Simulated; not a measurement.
GaN (F-43m), a vibration from a frozen displacement

Theory: DFT LDA, scalar-relativistic, plane waves, PAW. Cutoff 420 eV, Γ-centred 6×6×6 k-points, Gaussian smearing of 0.05 eV. No spin polarisation. Energies are free energies at this smearing, counted from the undisturbed cell; pressure is positive in compression.

Reference structure (as given, not relaxed at this level; it stands at -6.5 GPa; this zinc-blende form isn't the usual structure):

```
CELL_PARAMETERS angstrom
4.50700 0.00000 0.00000
0.00000 -4.50700 0.00000
0.00000 0.00000 -4.50700
ATOMIC_POSITIONS crystal
Ga 0.00000 0.50000 0.50000
Ga 0.50000 0.00000 0.50000
Ga 0.50000 0.50000 0.00000
Ga 0.00000 0.00000 0.00000
N 0.75000 0.75000 0.75000
N 0.25000 0.25000 0.75000
N 0.25000 0.75000 0.25000
N 0.75000 0.25000 0.25000
```

Atom 1 (Ga) is moved by x along the Cartesian unit vector (0.000, 0.000, 1.000); the cell and all other atoms stay fixed. The cell's volume is 91.55 Å³; the moved atoms weigh 69.723 u together and the others 265.197 u. Some rows repeat others by symmetry and weren't run.

```csv
x (Å),ΔE (meV/cell),total force on the moved atoms along the move (eV/Å),pressure (GPa)
-0.6000,2658.64,7.4650,2.7141
-0.5400,2218.47,7.1838,1.2348
-0.4800,1799.31,6.7659,-0.1903
-0.4200,1409.15,6.2189,-1.5306
-0.3600,1055.40,5.5543,-2.7569
-0.3000,744.70,4.7866,-3.8427
-0.2400,482.74,3.9322,-4.7645
-0.1800,274.21,3.0088,-5.5030
-0.1200,122.71,2.0340,-6.0425
0.0000,0.00,0.0000,-6.4819
0.1200,122.71,-2.0340,-6.0425
0.1800,274.21,-3.0088,-5.5030
0.2400,482.74,-3.9322,-4.7645
0.3000,744.70,-4.7866,-3.8427
0.3600,1055.40,-5.5543,-2.7569
0.4200,1409.15,-6.2189,-1.5306
0.4800,1799.31,-6.7659,-0.1903
0.5400,2218.47,-7.1838,1.2348
0.6000,2658.64,-7.4650,2.7141
```

Problem. What frequency belongs to this motion?

Solution. The force constant is k = −dF/dx = 16.950 eV/Å², from the parabola through x = -0.1200, 0 and 0.1200. In every cell the moved atoms swing against the rest, so the mass is μ = m₁m₂/(m₁ + m₂) = 55.208 u, and ν̃ = 521.5 cm⁻¹ × √(|k|/μ) = 289 cm⁻¹, at this cell's pressure of -6.5 GPa. The pattern needn't be a normal mode: ν̃² is then a weighted mean of the squared nonzero frequencies at the zone centre of this cell, taken without macroscopic field, so it lies between the lowest and the highest of them.

Problem. How far does the harmonic law reach?

Solution. At x = -0.600 Å, kx²/2 = 3051.00 meV against the computed 2658.64 meV (-12.9 %): the well softens in this direction at large amplitude.

Problem. The pressure changes with x². What does that say about the frequency under compression?

Solution. With E = k(V)x²/2, k ∝ V^(−2γ) and x scaling with the cell as V^(1/3), P − P0 = −∂E/∂V = (2γ − 2/3) ΔE/V. At x = 0.1800 Å, V(P − P0) = 91.55 × 0.97887 / 160.2 eV = 559.34 meV and ΔE = 274.21 meV, so γ = 1/3 + V(P − P0)/(2ΔE) = 1.35. This is the Grüneisen parameter of the motion under uniform scaling of the cell: shrinking the cell evenly by 1 % in volume raises the frequency by about 1.35 %.

The 289 cm⁻¹ measures how stiffly a single Ga atom is held by its N neighbours, and shouldn't be read as the transverse optical frequency of zinc-blende GaN. In that mode the whole Ga sublattice moves against the N sublattice, whereas displacing one Ga also brings in zone-boundary vibrations folded into this cell, including acoustic ones dominated by the heavy cation, which pull the average down.

The tetrahedral site makes the two directions along the cubic axis equivalent, so the cubic term vanishes and the softening begins at fourth order. Two Ga–N bonds shorten while two lengthen. The atom heads for the gap between the two nearer N atoms, so further movement compresses those bonds less and less effectively, while the stretched pair weakens; together these probably cause the softening.

The rising pressure and positive Grüneisen parameter fit bonds that stiffen on shortening. The tension in the starting cell is consistent with LDA's usual overbinding, and suggests a somewhat higher frequency at the LDA equilibrium volume.

Timing: 10 of the runs behind this (LDA single point; inputs of 8 atoms) needed 2.7 to 5.7 s of wall time each (median 2.9 s), on 2 threads of AMD EPYC 9R45 (Zen 5) or Arm Neoverse V1. Launch command: `dft run input.yaml --threads 2 --pin off --max-ram 5120MiB --backend cpu --events-out ev --progress --plain --runs-dir out`. The hosts were shared, so the times are rough. The program was a development build.
